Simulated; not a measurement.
# Point defect: B interstitial in ZrO$_{2}$

Level of theory: DFT PBE, scalar-relativistic, plane waves, PAW. Run with 420 eV cutoff, 2×2×2 k-mesh, shifted by half a step, Gaussian smearing of 0.01 eV, collinear spin.

Host crystal, relaxed:

```
Zr O
1.0
     3.62100    0.00000    0.00000
     0.00000    3.62100    0.00000
     0.00000    0.00000    5.28244
Zr O
2 4
Direct
  0.00000 0.00000 0.00000
  0.50000 0.50000 0.50000
  0.00000 0.50000 0.30719
  0.00000 0.50000 0.80719
  0.50000 0.00000 0.69281
  0.50000 0.00000 0.19281
```

Supercell of 48 atoms, rows in host cell vectors: 0 -2 1; -2 0 -1; 2 0 -1. Atoms relax at the host's cell, keeping the symmetry that the supercell leaves at the site. The cell is small, so energies carry finite-size errors of tenths of an eV. The host's Kohn–Sham gap is 4.03 eV.

Defect: B interstitial, charge 0.

Command:

```bash
dft run input.yaml --threads 4 --pin off --max-ram 6144MiB --backend cpu --events-out ev --progress --plain --runs-dir out
```

The input:

```yaml
crystal:
  lattice:
    - [0.0, -7.2420009861, 5.2824378565]
    - [-7.2420009861, 0.0, -5.2824378565]
    - [7.2420009861, 0.0, -5.2824378565]
  atoms:
    - { symbol: Zr, position: [0.0, 0.25, 0.75] }
    - { symbol: Zr, position: [0.5, 0.5, 0.0] }
    - { symbol: Zr, position: [0.0, 0.5, 0.5] }
    - { symbol: Zr, position: [0.0, 1.0, 1.0] }
    - { symbol: Zr, position: [0.5, 0.25, 0.25] }
    - { symbol: Zr, position: [0.5, 0.75, 0.75] }
    - { symbol: Zr, position: [0.0, 0.75, 0.25] }
    - { symbol: Zr, position: [0.5, 0.0, 0.5] }
    - { symbol: Zr, position: [0.25, 0.0, 0.75] }
    - { symbol: Zr, position: [0.75, 0.25, 0.0] }
    - { symbol: Zr, position: [0.25, 0.25, 0.5] }
    - { symbol: Zr, position: [0.25, 0.75, 0.0] }
    - { symbol: Zr, position: [0.75, 0.0, 0.25] }
    - { symbol: Zr, position: [0.75, 0.5, 0.75] }
    - { symbol: Zr, position: [0.25, 0.5, 0.25] }
    - { symbol: Zr, position: [0.75, 0.75, 0.5] }
    - { symbol: O, position: [0.25, 0.9714053074, 0.9714053074], spin: 0.111 }
    - { symbol: O, position: [0.75, 0.2214053074, 0.2214053074] }
    - { symbol: O, position: [0.25, 0.2214053074, 0.7214053074] }
    - { symbol: O, position: [0.25, 0.7214053074, 0.2214053074] }
    - { symbol: O, position: [0.75, 0.9714053074, 0.4714053074] }
    - { symbol: O, position: [0.75, 0.4714053074, 0.9714053074] }
    - { symbol: O, position: [0.25, 0.4714053074, 0.4714053074] }
    - { symbol: O, position: [0.75, 0.7214053074, 0.7214053074], spin: 0.111 }
    - { symbol: O, position: [0.25, 0.9714053074, 0.4714053074] }
    - { symbol: O, position: [0.75, 0.2214053074, 0.7214053074] }
    - { symbol: O, position: [0.25, 0.2214053074, 0.2214053074] }
    - { symbol: O, position: [0.25, 0.7214053074, 0.7214053074], spin: 0.111 }
    - { symbol: O, position: [0.75, 0.9714053074, 0.9714053074] }
    - { symbol: O, position: [0.75, 0.4714053074, 0.4714053074], spin: 0.111 }
    - { symbol: O, position: [0.25, 0.4714053074, 0.9714053074] }
    - { symbol: O, position: [0.75, 0.7214053074, 0.2214053074] }
    - { symbol: O, position: [0.0, 0.7785946926, 0.5285946926], spin: 0.111 }
    - { symbol: O, position: [0.5, 0.0285946926, 0.7785946926] }
    - { symbol: O, position: [0.0, 0.0285946926, 0.2785946926] }
    - { symbol: O, position: [0.0, 0.5285946926, 0.7785946926], spin: 0.111 }
    - { symbol: O, position: [0.5, 0.7785946926, 0.0285946926] }
    - { symbol: O, position: [0.5, 0.2785946926, 0.5285946926] }
    - { symbol: O, position: [0.0, 0.2785946926, 0.0285946926] }
    - { symbol: O, position: [0.5, 0.5285946926, 0.2785946926] }
    - { symbol: O, position: [0.5, 0.2785946926, 0.0285946926] }
    - { symbol: O, position: [1.0, 0.5285946926, 0.2785946926] }
    - { symbol: O, position: [0.5, 0.5285946926, 0.7785946926] }
    - { symbol: O, position: [0.5, 0.0285946926, 0.2785946926] }
    - { symbol: O, position: [1.0, 0.2785946926, 0.5285946926] }
    - { symbol: O, position: [1.0, 0.7785946926, 0.0285946926], spin: 0.111 }
    - { symbol: O, position: [0.5, 0.7785946926, 0.5285946926] }
    - { symbol: O, position: [1.0, 0.0285946926, 0.7785946926], spin: 0.111 }
    - { symbol: B, position: [0.0, 0.75, 0.75], spin: 0.111 }
  host:
    lattice:
      - [3.6210004931, 0.0, 0.0]
      - [0.0, 3.6210004931, 0.0]
      - [0.0, 0.0, 5.2824378565]
    atoms:
      - { symbol: Zr, position: [0.0, 0.0, 0.0] }
      - { symbol: Zr, position: [0.5, 0.5, 0.5] }
      - { symbol: O, position: [0.0, 0.5, 0.3071893852] }
      - { symbol: O, position: [0.0, 0.5, 0.8071893852] }
      - { symbol: O, position: [0.5, 0.0, 0.6928106148] }
      - { symbol: O, position: [0.5, 0.0, 0.1928106148] }
basis:
  ecutwfc: 420
  xc_grid: 2
kpoints:
  mp_grid: { grid: [2, 2, 2], shift: [0.5, 0.5, 0.5] }
hamiltonian:
  xc: pbe
scf:
  occupations: { method: gaussian, width: 0.01 }
output:
  forces: true
  stress: false
  eigenvalues: true
  populations: true
  charged_corrections: { defect_position: [0.0, 0.75, 0.75] }
  write_density: true
  write_potential: true
  elf: true
  volumetric_format: npy
magnetization:
  spin_polarized: true
relax:
  adjacent_minimum: "off"
  f_tol: 0.025
  max_steps: 45
```

From the output:

```
Warning: RAYON_NUM_THREADS=4 ignored (pool sized by the plan → 4); use --threads N
Crystal: 49 atoms, lattice volume = 554.092 Å³
Basis set: ecut = 420 eV, 10793 PW (Γ), exchange–correlation on 120×120×120 points (8 copies of the dense FFT grid, shifted against one another)
Bands: 243, of which v1, the nominal top of the filled ones, is band 194 counted from 1 (193 counted from 0)
Symmetry: 8 space group operations
Space group: I-42m (ITA 121), of the structure as read, at distance tolerance 8.2e-5 Å
k-points: 3 of 8 (time reversal used)
relax step   1: F+E_penalty+E_count = -85330.01839029 eV  Δ(F+E_penalty+E_count) = +0.000e0 eV  max|allowed force component| = 1.700e0 eV/Å  Δτ_max = 0.0000 Å
relax step   2: F+E_penalty+E_count = -85330.77631274 eV  Δ(F+E_penalty+E_count) = -7.579e-1 eV  max|allowed force component| = 3.562e-1 eV/Å  Δτ_max = 0.1795 Å
relax step   3: F+E_penalty+E_count = -85330.93783768 eV  Δ(F+E_penalty+E_count) = -1.615e-1 eV  max|allowed force component| = 2.001e-1 eV/Å  Δτ_max = 0.0445 Å
relax step   4: F+E_penalty+E_count = -85330.93489833 eV  Δ(F+E_penalty+E_count) = +2.939e-3 eV  max|allowed force component| = 4.443e-1 eV/Å  Δτ_max = 0.0793 Å
relax step   5: F+E_penalty+E_count = -85331.00242052 eV  Δ(F+E_penalty+E_count) = -6.458e-2 eV  max|allowed force component| = 6.345e-2 eV/Å  Δτ_max = 0.0385 Å
relax step   6: F+E_penalty+E_count = -85331.01896673 eV  Δ(F+E_penalty+E_count) = -1.655e-2 eV  max|allowed force component| = 5.553e-2 eV/Å  Δτ_max = 0.0340 Å
relax step   7: F+E_penalty+E_count = -85331.02141281 eV  Δ(F+E_penalty+E_count) = -2.446e-3 eV  max|allowed force component| = 5.931e-2 eV/Å  Δτ_max = 0.0255 Å
relax step   8: F+E_penalty+E_count = -85331.02292066 eV  Δ(F+E_penalty+E_count) = -1.508e-3 eV  max|allowed force component| = 6.474e-3 eV/Å  Δτ_max = 0.0043 Å
relax step   9: F+E_penalty+E_count = -85331.02292077 eV  Δ(F+E_penalty+E_count) = -1.087e-7 eV  max|allowed force component| = 6.496e-3 eV/Å  Δτ_max = 0.0000 Å
SCF converged after 3 iterations
Free energy (F): -85331.022921 eV
E sigma→0 (E₀):  -85331.022921 eV
Fermi energy:    13.972873 eV
```

The relaxation gained 1.00 eV in 9 steps. Time: 8 min on 4 threads of Arm Neoverse V1, with other jobs on the host, peak memory 2.9 GiB.